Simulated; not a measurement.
# MgSe: a prediction, then the measurements

These are results of DFT PBE, scalar-relativistic, plane waves, PAW, not measurements.

Settings: cutoff 420 eV, Γ-centred mesh 8×8×8 on the computed 2-atom cell, Gaussian smearing of 0.02 eV; no spin polarisation.

Relaxed structure:

```xyz
2
Lattice="0.0000 2.7545 2.7545 2.7545 0.0000 2.7545 2.7545 2.7545 0.0000" Properties=species:S:1:pos:R:3 pbc="T T T"
Mg    0.0000    0.0000    0.0000
Se    2.7545    2.7545    2.7545
```

| Property | Result |
| --- | --- |
| Space group | Fm-3m (No. 225) |
| Volume per atom | 141.0 bohr³ |
| Formation energy from the elements' standard states (uncorrected) | -1.241 eV/atom |
| Kohn–Sham band gap | 1.77 eV |
| Orbital (Löwdin) character of the top 1 eV of the valence band | Se 4p 97 % |
| Orbital (Löwdin) character of the lowest 1 eV of the conduction band | Mg 3s 77 %, Se 4p 9 %, unprojected 10 % |
| Bader charge by site (e) | Mg (1 in the cell) 1.64, Se (1 in the cell) -1.64 |

**Against measurements.**

A measured lattice constant a of MgSe is 5.451 Å (a printed reference work (textbook)); the calculated 5.509 Å exceeds it by 1.1 %. The calculation is for 0 K without zero-point motion.

Another cell of MgSe relaxed alike, in P6_3mc, lies 20 meV/atom lower, so this cell isn't the stable form at this level.

It was relaxed from a cell as deposited in COD. Kohn–Sham gaps at this level usually fall short of measured ones. Löwdin shares on free-atom orbitals overweight diffuse shells in the empty bands.

Wall-clock times, where recorded: PBE cell relaxation (2 runs, 2 to 4 atoms), 3.2 to 11 s each; PBE single point (2 atoms), 9.8 s. They ran on one thread of AMD EPYC 9B14 (Zen 4). Launch command: `dft run input.yaml --threads 1 --pin off --max-ram 2560MiB --backend cpu --events-out ev --progress --plain --runs-dir out`. The times give a sense of scale, and aren't a controlled comparison. The hosts were shared with other jobs. The program was a development build.
